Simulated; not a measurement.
Starting structure, 1 CO a cell, upright, over a bridge In-P site (InP, Fm-3m (No. 225), (1 0 0) face):

```xyz
26
Lattice="7.7337 0.0000 0.0000 0.0000 7.7337 0.0000 0.0000 0.0000 24.6186" Properties=species:S:1:pos:R:3 pbc="T T T"
In    1.9334    1.9334    8.0000
In    1.9334    5.8003    8.0000
In    5.8003    1.9334    8.0000
In    5.8003    5.8003    8.0000
P     3.8669    3.8669    8.0000
P     3.8669    0.0000    8.0000
P     0.0000    3.8669    8.0000
P     0.0000    0.0000    8.0000
In    3.8669    3.8669   10.7622
In    3.8669    0.0000   10.7622
In    0.0000    3.8669   10.7622
In    0.0000    0.0000   10.7622
P     5.8003    5.8003   10.7202
P     5.8003    1.9334   10.7202
P     1.9334    5.8003   10.7202
P     1.9334    1.9334   10.7202
In    5.8003    5.8003   13.4184
In    5.8003    1.9334   13.4184
In    1.9334    5.8003   13.4184
In    1.9334    1.9334   13.4184
P     0.0000    0.0000   13.5356
P     0.0000    3.8669   13.5356
P     3.8669    0.0000   13.5356
P     3.8669    3.8669   13.5356
C     0.9667    6.7670   16.0756
O     0.9667    6.7670   17.2256
```

These are results of DFT PBE+D3(BJ), scalar-relativistic, plane waves, PAW, not measurements. Settings: cutoff 420 eV, Γ-centred mesh 3×3×1 on the computed 26-atom cell, Gaussian smearing of 0.10 eV; no spin polarisation. The cell repeats along c with a dipole correction in the vacuum.

Atoms 1, 2, 3, 4, 5, 6, 7, 8 (counted from 1) are held. The cell is fixed. Force threshold 0.04 eV/Å.

```
step E − E_final (eV) largest force (eV/Å)
   1             0.247                 1.506
   2             0.141                 3.199
   3             0.148                 4.143
   4             0.099                 2.976
   5             0.051                 1.808
   6             0.014                 0.344
   7             0.003                 0.249
   8             0.002                 0.099
   9             0.001                 0.031
  10             0.003                 0.284
  11             0.001                 0.105
  12             0.000                 0.059
  13             0.000                 0.057
  14             0.000                 0.039
```

Problem. What is the final structure?

Solution.
```yaml
crystal:
  lattice:
    - [7.73375, 0.00000, 0.00000]
    - [0.00000, 7.73375, 0.00000]
    - [0.00000, 0.00000, 24.61858]
  atoms:
    - { symbol: In, position: [0.25000, 0.25000, 0.32496] }
    - { symbol: In, position: [0.25000, 0.75000, 0.32496] }
    - { symbol: In, position: [0.75000, 0.25000, 0.32496] }
    - { symbol: In, position: [0.75000, 0.75000, 0.32496] }
    - { symbol: P, position: [0.50000, 0.50000, 0.32496] }
    - { symbol: P, position: [0.50000, 0.00000, 0.32496] }
    - { symbol: P, position: [0.00000, 0.50000, 0.32496] }
    - { symbol: P, position: [0.00000, 0.00000, 0.32496] }
    - { symbol: In, position: [0.50000, 0.50000, 0.43711] }
    - { symbol: In, position: [0.49984, 0.99997, 0.43720] }
    - { symbol: In, position: [0.00003, 0.50016, 0.43720] }
    - { symbol: In, position: [0.00008, 0.99992, 0.43707] }
    - { symbol: P, position: [0.75005, 0.75015, 0.43605] }
    - { symbol: P, position: [0.75004, 0.24996, 0.43533] }
    - { symbol: P, position: [0.24992, 0.75008, 0.43455] }
    - { symbol: P, position: [0.24985, 0.24995, 0.43605] }
    - { symbol: In, position: [0.75000, 0.75004, 0.54549] }
    - { symbol: In, position: [0.75012, 0.24988, 0.54473] }
    - { symbol: In, position: [0.25073, 0.74927, 0.54506] }
    - { symbol: In, position: [0.24996, 0.25000, 0.54549] }
    - { symbol: P, position: [0.99991, 0.00009, 0.54960] }
    - { symbol: P, position: [0.00093, 0.50104, 0.54969] }
    - { symbol: P, position: [0.49896, 0.99907, 0.54969] }
    - { symbol: P, position: [0.50040, 0.49960, 0.54937] }
    - { symbol: C, position: [0.20515, 0.79485, 0.66279] }
    - { symbol: O, position: [0.14295, 0.85705, 0.69978] }
```

The end is the local minimum or symmetric point that this start leads to. The slab is only 5.5 Å thick, so the energy isn't converged with thickness.

The reference crystal is the rock-salt form of InP, which isn't its usual structure.

Cost: 1 run of about 14 core-minutes, on Intel Xeon 6975P-C (Granite Rapids) (shared hosts).